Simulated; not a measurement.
## Work and stress of cleavage in InSb

All numbers below come from DFT PBE, scalar-relativistic, plane waves, PAW. Settings: plane waves to 420 eV, k-mesh 13×13×5 (Γ-centred), Gaussian smearing 0.15 eV. No spin polarisation. Energies are free energies at this smearing, counted from the undisturbed cell; pressure is positive in compression.

Zero of the scan (relaxed at this level):

```
In Sb
1.0
    -3.31742   -3.31742    0.00000
     3.31742   -3.31742    0.00000
     0.00000    0.00000   13.26970
In Sb
4 4
Direct
  0.50000 0.50000 0.06250
  0.00000 0.00000 0.31250
  0.50000 0.50000 0.56250
  0.00000 0.00000 0.81250
  0.50000 0.00000 0.18750
  0.00000 0.50000 0.43750
  0.50000 0.00000 0.68750
  0.00000 0.50000 0.93750
```

The cut lies on the cell's a–b face, a (0 -1 0) plane (indices in the standard cell, whose axes needn't be the Cartesian ones shown) of area 22.01 Å², between layers 1.66 Å apart. Vector c is lengthened by d along the normal with the atoms' Cartesian places fixed: one unrelaxed cut a cell. The traction is positive where the two halves pull on each other.

```
d (Å) energy (J/m²) traction (GPa)
 0.00           0.00             0.0
 0.50           0.29             9.9
 1.00           0.82            10.3
 2.00           1.53             4.0
 3.00           1.75             1.0
 6.00           1.81             0.0
```

**Question.** What are the work of separation and the cleavage stress, and do they fit the universal binding curve?

**Answer.** The energy levels off near W ≈ 1.81 J/m² (the traction is down to 0.0 GPa), the energy of the two unrelaxed faces, 0.91 J/m² each on average. The largest sampled traction is 10.3 GPa at d = 1.00 Å, and a parabola through it and its two neighbours peaks at σ_max ≈ 10.4 GPa, d ≈ 0.83 Å. The curve E = W[1 − (1 + d/ℓ)exp(−d/ℓ)] peaks in traction at d = ℓ with σ_max = W/(eℓ); with 1 J/m² per Å = 10 GPa this W and σ_max give ℓ = 0.64 Å. A parabola through that curve at the same three d peaks at 0.40 Å, against 0.83 Å here, so the traction peaks further out than on that curve. Real crystals break at far lower stress, because cracks concentrate it, and on the plane of lowest W, which needn't be this one.

The cut is rigid; relaxing the faces lowers these energies and usually the stresses.

In a metal these slopes depend on the k mesh and the smearing.

Cost: 6 runs of about 32 core-minutes in all, on Arm Neoverse V2 (shared hosts).